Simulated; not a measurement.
# SnO2: the effect of functional

SnO2:

```
Sn O
1.0
     1.58408    0.91457    4.70259
    -1.58408    0.91457    4.70259
     0.00000   -1.82914    4.70259
Sn O
1 2
Direct
  0.50000 0.50000 0.50000
  0.76283 0.76283 0.76283
  0.23717 0.23717 0.23717
```

Measurements of this composition are mostly on another form, of space group No. 136.

The cell isn't the ideal one: volume scaled by 0.94.

Alike in all runs:

| Item | Value |
| --- | --- |
| Program | unnamed code |
| Task | single point |
| Potentials or basis | all-electron LAPW, scalar-relativistic |
| Cutoff | 369 eV (chosen from the basis error) |
| Basis error allowed | 0.002 eV/atom |
| k mesh | 10 × 10 × 10 |
| Occupations | fermi-dirac, width 0.05 eV |
| Spin | no spin polarisation |

```csv
functional,gap on the mesh (eV),pressure (GPa)
LDA,2.19,-0.1
PBEsol,?,?
r2SCAN,2.90,2.6
```

What does the run with functional PBEsol give?

gap on the mesh 2.28 eV; pressure 4.3 GPa.

Caveats: spin-orbit coupling is left out, which moves the levels of the heavy elements.

A k mesh can miss the band edges.

Wall times with 3 atoms in the input: LDA single point, 26 s; PBEsol single point, 29 s; r2SCAN single point, 32 s. They ran on 2 threads of Arm Neoverse V1. Each time covers all that its run computed. The hosts were shared, so the times are rough. The program was a development build.
